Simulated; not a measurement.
A run of the program is set up as follows.

File input.yaml:

```yaml
crystal:
  lattice:
    - [4.2427287671, 0.0, 0.0]
    - [-2.1213643835, 3.6743108937, 0.0]
    - [0.0, 0.0, 7.68274743]
  atoms:
    - { symbol: I, position: [0.003958, -0.006311, -0.001924] }
    - { symbol: Sr, position: [0.324734, 0.66231, 0.322774] }
    - { symbol: Sr, position: [0.668983, 0.341275, 0.680321] }
    - { symbol: H, position: [0.324374, 0.676715, 0.645652] }
    - { symbol: H, position: [0.664175, 0.343334, 0.358113] }
    - { symbol: H, position: [-9.0e-05, 0.006339, 0.495671] }
hamiltonian:
  xc: pbe
  pseudopotentials: { kind: paw }
kpoints:
  mp_grid: { grid: [7, 7, 4] }
scf:
  occupations: { method: fermi_dirac, width: 0.05 }
output:
  forces: true
  stress: true
  eigenvalues: true
```

Potentials or basis: built-in PAW.

Command:

```console
$ dft run input.yaml --threads 2 --pin off --max-ram 5120MiB --backend cpu --events-out ev --progress --plain --runs-dir out
```

Predict the largest force.

0.149 eV/Å.

What does it give for the band gap on the k mesh?

2.15 eV, indirect (least direct gap 2.71 eV).

Stress tensor (GPa, compression positive):
```
 0.29  0.10 -0.02
 0.10 -0.01 -0.05
-0.02 -0.05  0.21
```

Caveat: odd divisions of the mesh miss points on the zone boundary, where band edges often lie, so the gap on the mesh can be too wide; spin-orbit coupling is left out, which moves the levels of the heavy elements. A k mesh can miss the band edges.

The PBE single point behind this (6 atoms in its input) needed 16 s (wall time) on 2 threads of Arm Neoverse V1, with a peak memory of 0.5 GiB. The host was shared, and the program was a development build.
